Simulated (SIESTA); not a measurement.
Sn2Pt:

```
CELL_PARAMETERS angstrom
0.00000 3.21250 3.21250
3.21250 0.00000 3.21250
3.21250 3.21250 0.00000
ATOMIC_POSITIONS crystal
Pt 0.00000 0.00000 0.00000
Sn 0.75000 0.75000 0.75000
Sn 0.25000 0.25000 0.25000
```

| Item | Value |
| --- | --- |
| Program | SIESTA 5.4.2 |
| Task | single point |
| Functional | PBE |
| Potentials or basis | PseudoDojo 0.4 standard (PBE files) |
| Basis | DZP (energy shift 0.003 Ry; two zetas on semicore shells) |
| Grid cutoff | 800 Ry |
| Energy shift | 0.003 Ry |
| k mesh | 7 × 7 × 7 |
| Occupations | fermi-dirac, width 0.05 eV |
| Spin | no spin polarisation |

On this cell: pressure 8.3 GPa; largest force zero by symmetry; band gap on the k mesh none (metal or under the smearing width).

The same run follows on a disturbed copy (atoms moved at random, drawn with an rms of 0.05 Å):

```
Pt Sn
1.0
     0.00000    3.21250    3.21250
     3.21250    0.00000    3.21250
     3.21250    3.21250    0.00000
Pt Sn
1 2
Cartesian
  -0.0325 -0.0126 0.0057
  4.8271 4.8358 4.7942
  1.6101 1.6344 1.5697
```

What changes?

The energy (extrapolated to zero smearing) moves by +6.5 meV/atom; pressure 8.5 GPa; largest force 0.587 eV/Å; band gap on the k mesh none (metal or under the smearing width).

Forces in eV/Å, atoms in the order of the input:
```
Pt   0.362  0.323 -0.331
Sn  -0.182 -0.081  0.082
Sn  -0.180 -0.241  0.249
```

Stress tensor (GPa, compression positive):
```
 8.46  0.38 -0.35
 0.38  8.47 -0.03
-0.35 -0.03  8.46
```

Caveats: short orbitals over semicore shells can move pressures by several GPa; the basis of atomic orbitals isn't converged, which shifts pressures, moduli and gaps.

Time and hardware: of two timed runs behind this (PBE single point; inputs of 3 atoms), the shorter took 2.3 min of wall time and the longer 2.5 min, on one thread of Intel Xeon Platinum 8259CL (Skylake/Cascade Lake). Launch command of the longer: `siesta < Sn2Pt.fdf > Sn2Pt.out 2>&1`. The hosts were shared with other jobs, which can slow a run.
